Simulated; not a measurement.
# YSi2: enthalpy against pressure

YSi2, P6/mmm, a = 4.062 Å, c = 3.902 Å. The structure is a COD entry; whether it is the stable form wasn't checked. The program: PBEsol, PAW, 420 eV, Γ-centred 12×12×12 mesh on 3 atoms, Gaussian smearing 0.10 eV; no spin polarisation. Cell and atoms are relaxed at each pressure, and no other structure is tried, so the rows at high pressure may lie past a change of phase. y is the enthalpy over the state at zero pressure; there V0 = 18.592 Å³/atom. The pressures are the targets, met within 0.03 GPa.

```tsv
P (GPa)	y (eV/atom)
-3.0	-0.3543
0.0	0.0000
3.0	0.3425
8.0	?
15.0	1.6260
30.0	3.0930
60.0	5.7206
```

Problem. Fit y = c1 P + c2 P² + c3 P³ to the other rows, say what c1 and c2 mean, and predict the missing value.

Solution. Least squares on the rows shown. y = 0.11526 P − 0.00048135 P² + 2.4908×10⁻⁶ P³. Since dH/dP = V, c1 is V0: 0.11526 eV/GPa × 160.2 = 18.465 Å³ against 18.592; c2 = −V0/(2B0) gives B0 = 120 GPa, where a Birch–Murnaghan fit to the volumes of the same runs (not shown) gives 91 GPa: a cubic over this range folds the higher terms into c2. At P = 8.0 the fit asked for gives 0.8925 eV/atom. The run gave 0.8921 eV/atom, so the fit is 0.0004 eV/atom too high, within the rms miss on the fitted rows (0.0024 eV/atom).

Cost: 7 of the runs behind this (inputs of 3 atoms) took 20 to 43 s of wall time each (median 27 s), on one thread of Arm Neoverse N1 or Intel Xeon Platinum 8375C (Ice Lake). Of these: PBEsol cell relaxation, 43 s. The hosts were shared with other jobs. The program was a development build.
